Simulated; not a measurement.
Ag on a mismatched substrate

Method: DFT r2SCAN, scalar-relativistic, plane waves, PAW. (500 eV cutoff, 24×24×6 k-mesh, Gaussian smearing of 0.10 eV, no spin polarisation)

Starting point, cell and atoms relaxed:

```xyz
4
Lattice="2.9034 0.0000 0.0000 -1.4517 2.5144 0.0000 0.0000 0.0000 9.4834" Properties=species:S:1:pos:R:3 pbc="T T T"
Ag    0.0000    0.0000    0.0000
Ag    0.0000    0.0000    4.7417
Ag    0.0000    1.6763    2.3708
Ag    1.4517    0.8381    7.1125
```

The a-b plane is strained alike in both directions, as on a substrate, while c and the atoms relax within the symmetry that the strain leaves. Stress is positive in compression; energies are free energies at the smearing used, per atom. In a metal the modulus and the response of c depend on the k mesh and the smearing, and in simple metals such as Al they can be off by tens of per cent.

| strain (%) | c (Å) | σ in plane (GPa) | ΔE (meV/atom) |
| --- | --- | --- | --- |
| -2.0 | 9.6481 | 3.98 | 7.75 |
| -1.0 | 9.5661 | 1.74 | 1.67 |
| +0.0 | 9.4834 | -0.15 | 0.00 |
| +1.0 | 9.4151 | -1.95 | 2.34 |

Q: Get the biaxial modulus twice, from the stresses and from the energies of the innermost pair.

A: From stress: M = −Δσ/Δε = (1.74 − (-1.95)) / 0.020 = 184 GPa. Two in-plane directions each store σε/2, so the energy density is Mε²: M = (mean ΔE)/(V ε²) = 2.00 meV / (17.308 Å³ × 0.010²) × 0.16022 GPa Å³/meV = 185 GPa. The two agree.

Q: How does c respond, and up to what thickness can a film with 1 % or 2 % misfit stay coherent on a thick substrate?

A: c answers with ε_c = −0.80 ε. In an isotropic solid that ratio is 2ν/(1 − ν), so ν = r/(2 + r) = 0.28. A film of thickness h stores Mε²h per area, 18.4 mJ/m² per nm at 1 %. The Matthews–Blakeslee balance for pure edge misfit dislocations, h = b/(8πf(1 + ν)) × (ln(h/b) + 1), with b taken as the in-plane vector a = 2.90 Å, solved by iteration, gives 3.0 nm at f = 1 % and 1.0 nm at 2 %. This is an isotropic estimate in which the moduli cancel; the real Burgers vector, glide system, anisotropy and slow kinetics can shift it by a factor of a few, mostly upward.

This form isn't the element's structure at ambient conditions.

Compressing the close-packed planes makes c expand, but too little to conserve volume, so strain changes the density as well as the shape of the cell. The stress climbs faster in compression than in tension, as expected when the filled d shells of neighbouring atoms are pushed together and their repulsion steepens. The energies at ±1 % seem to say the opposite, with 2.34 against 1.67 meV/atom, but the small residual stress of -0.15 GPa accounts for this: the energy minimum lies slightly on the compressed side of the nominal zero.

The derived ν of 0.28 is below the usual polycrystalline value for silver. Elastic anisotropy is a likely contributor, since silver is stiffest normal to its close-packed planes, so the figure is best read as an effective ratio for this orientation. The four-layer stacking keeps the nearest-neighbour shell of fcc, which suggests a similar response for a (111) film. Whether misfit strain would favour this stacking over fcc remains open without fcc energies at the same strains.

Wall times with 4 atoms in the input, where recorded: r2SCAN single point, 84 s on one thread of Arm Neoverse V1; r2SCAN cell relaxation (3 runs), 4 min each on one thread of Intel Xeon Platinum 8259CL (Skylake/Cascade Lake). Launch command: `dft run input.yaml --threads 1 --pin off --max-ram 2560MiB --backend cpu --events-out ev --progress --plain --runs-dir out`. The times give a sense of scale, and aren't a controlled comparison. The hosts were shared, and the program was a development build.
